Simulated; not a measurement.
**AgPt: from λ and ω_log to T_c — the program, plane waves and PAW**

Space group P-6m2 (No. 187), 2 atoms in the cell of the first input below: a = 2.769 Å, b = 2.769 Å, c = 4.713 Å, α = 90.00°, β = 90.00°, γ = 120.00°.

The structure comes from the Materials Project database of computed cells (whether it is a measured phase wasn't checked), relaxed without spin–orbit coupling to zero pressure (pressure 0.0 GPa with this functional, without spin–orbit coupling). Functional: PBEsol.

Input:

```yaml
crystal:
  lattice:
    - [2.7694972216, 0.0, 0.0]
    - [-1.3847486108, 2.3984549496, 0.0]
    - [0.0, 0.0, 4.71300437]
  atoms:
    - { symbol: Ag, position: [0.0, 0.0, 0.5] }
    - { symbol: Pt, position: [0.6666666667, 0.3333333333, 0.0] }
basis:
  ecutwfc: 420
  ecutrho_ratio: 4
kpoints:
  mp_grid: { grid: [14, 14, 8] }
hamiltonian:
  xc: pbesol
scf:
  occupations: { method: methfessel_paxton, width: 0.2 }
output: {}
phonons:
  supercell: [2, 2, 2]
  qpath:
    path:
      - [[0.0, 0.0, 0.0], [0.5, 0.0, 0.0], [0.33333333, 0.33333333, 0.0], [0.0, 0.0, 0.0], [0.0, 0.0, 0.5], [0.5, 0.0, 0.5], [0.33333333, 0.33333333, 0.5], [0.0, 0.0, 0.5]]
      - [[0.5, 0.0, 0.5], [0.5, 0.0, 0.0]]
      - [[0.33333333, 0.33333333, 0.5], [0.33333333, 0.33333333, 0.0]]
    npoints: 6
  electrical_resistivity: { mesh: [28, 28, 16], temperatures: [50, 100, 200, 300, 500] }
  superconductivity: { mesh: [28, 28, 16], eliashberg_equations: false }
```

```bash
dft run input.yaml --threads 8 --pin off --max-ram 15360MiB --backend cpu --events-out ev --progress --plain --runs-dir out
```

Time: 2.5 min on 8 threads of Arm Neoverse V2, with other jobs on the host, peak memory 4.4 GiB.

On the finest mesh λ = 0.2612, ω_log = 12.634 meV, N(E_F) = 0.409 states per eV, spin and cell. λ by mesh: 28×28×16 0.261, 14×14×8 0.260, 7×7×4 0.193. ω_log by mesh: 12.63, 12.84, 12.19 meV.

Question: What T_c does McMillan's formula in the Allen–Dynes form give for μ* = 0.10?

Answer: T_c = (ω_log/1.2) exp[−1.04(1+λ)/(λ − μ*(1+0.62λ))] = (146.61 K/1.2) × exp(−1.3116/0.1450) = 0.01 K. By mesh, finest first, the same formula gives 0.01, 0.01, 0.00 K.

Caveats: a T_c this low hangs on μ* by orders of magnitude and means in effect no superconductivity; no spin-orbit coupling, which matters for these elements; small supercell, couplings not converged in it.

With λ = 0.2612, AgPt is a weak-coupling metal, and the attraction only modestly exceeds the Coulomb term in the McMillan exponent. That small difference, rather than the phonon energy scale, suppresses T_c: the heavy atoms keep ω_log low, but this enters the formula only as a prefactor. The weak coupling probably reflects the modest N(E_F). The Ag 4d shell is full and lies well below the Fermi level, leaving mainly broad sp states there, while hybridisation with Ag likely leaves fewer Pt 5d states at E_F than in elemental Pt. A projected density of states would be needed to confirm this.

The coarsest mesh underestimates λ appreciably, whereas the two finer ones nearly agree, so Fermi-surface sampling is unlikely to be hiding a sizeable T_c. The result fits the absence of superconductivity in bulk Ag and Pt under ordinary conditions. Spin fluctuations, which are important in elemental Pt, are not treated explicitly here and, if they persist in the compound, would weaken singlet pairing further.
